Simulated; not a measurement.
Runs of the program on TiO2. The structure is trigonal, space group R-3m (No. 166). Conventional cell: a = 2.995 Å, b = 2.995 Å, c = 20.945 Å, α = 90.00°, β = 90.00°, γ = 120.00°. Ti (site symmetry -3m) has 6 O at 1.98 Å as nearest neighbours. Around O (site symmetry 3m) lie 3 Ti at 1.98 Å. Measurements of this composition are mostly on another form, of space group No. 141.

```tsv
U	gap on the mesh (eV)	pressure (GPa)	relaxed volume (Å³/atom)
Ti d U = 1 eV	3.11	0.0	(a)
Ti d U = 3 eV	3.36	0.0	13.62
Ti d U = 8 eV	4.26	0.0	14.34
Ti d U = 2 eV	(b)	0.0	17.98
Ti d U = 4 eV	3.52	0.0	13.82
```

Alike in all rows: task relaxation of cell and atoms; level r2SCAN+U; potentials or basis built-in PAW; no spin polarisation; cell relaxed; k mesh 10 × 10 × 10; cutoff (eV) 500; smearing fermi-dirac 0.05 eV.

Task: Fill in the values left out.

Result: (a) 13.41; (b) 3.37.

Caveats: the plane-wave basis is chosen anew once the cell has moved, so the energies of steps on either side of that aren't comparable; the PAW data sets come from PBE, with cores solved anew for the run's functional, which leaves a small shift of forces and pressure; the volume moved by over 15 % (some runs).

A k mesh can miss the band edges.

Run times: 5 timed runs behind this (r2SCAN+U cell relaxation; inputs of 3 atoms) needed 26 s to 2.2 min of wall time each (median 1.8 min), on 2 threads of Arm Neoverse V2. Launch command: `dft run input.yaml --threads 2 --pin off --max-ram 5632MiB --backend cpu --events-out ev --progress --plain --runs-dir out`. The hosts were shared with other jobs. The program was a development build.
